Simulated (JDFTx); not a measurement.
**AlP under changes of volume**

One of the cells (20.246 Å³/atom); the others are scaled copies at fixed shape and fractional positions:

```
P Al
1.0
     0.00000    2.72550    2.72550
     2.72550    0.00000    2.72550
     2.72550    2.72550    0.00000
P Al
1 1
Direct
  0.75000 0.75000 0.75000
  0.00000 0.00000 0.00000
```

| Item | Value |
| --- | --- |
| Program | JDFTx 1.7.0 (patched build) |
| Functional | PBEsol |
| Potentials or basis | PseudoDojo-SR-PBEsol-0.4.1-standard with smoothed tails |
| Cutoff | 599 eV |
| Density cutoff | 4789 eV |
| k mesh | 8 × 8 × 8 |
| Occupations | fermi-dirac, width 0.05 eV |
| Spin | no spin polarisation |

```csv
volume (Å³/atom),energy over the lowest point (meV/atom),pressure (GPa),gap on the mesh (eV)
19.031,29.47,7.2,1.30
19.436,14.24,4.9,1.34
19.841,4.60,2.8,1.39
20.246,?,?,?
20.651,0.00,-0.8,1.46
21.056,4.11,-2.4,1.50
21.461,11.96,-3.8,1.53
```

Q: What does the run at 20.246 Å³/atom give?

A: Energy over the lowest point 0.01 meV/atom; pressure 0.9 GPa; gap on the mesh 1.43 eV.

Worked out: A Birch-Murnaghan fit of order 3 (a polynomial in V^(-2/3)) to the other rows has its minimum at 20.45 Å³/atom with B0 = V·E''(V) = 87 GPa and B' = 4.1. It gives 0.02 meV/atom at 20.246 Å³/atom, against the run's 0.01, and -dE/dV = 0.9 GPa, against 0.9. A straight line through the other rows of the gap, of slope 1.93 eV per unit of ln V, gives 1.42 eV, against the run's 1.43.

Energies are extrapolated to zero smearing.

A mesh can miss the band edges.

Time and hardware: 7 timed runs behind this (PBEsol equation of state; inputs of 2 atoms) needed 17 to 19 s of wall time each (median 18 s), on one thread of Arm Neoverse V1. Launch command: `jdftx -c 1 -i AlP.in -o AlP.out`. The hosts were shared, so the times are rough.
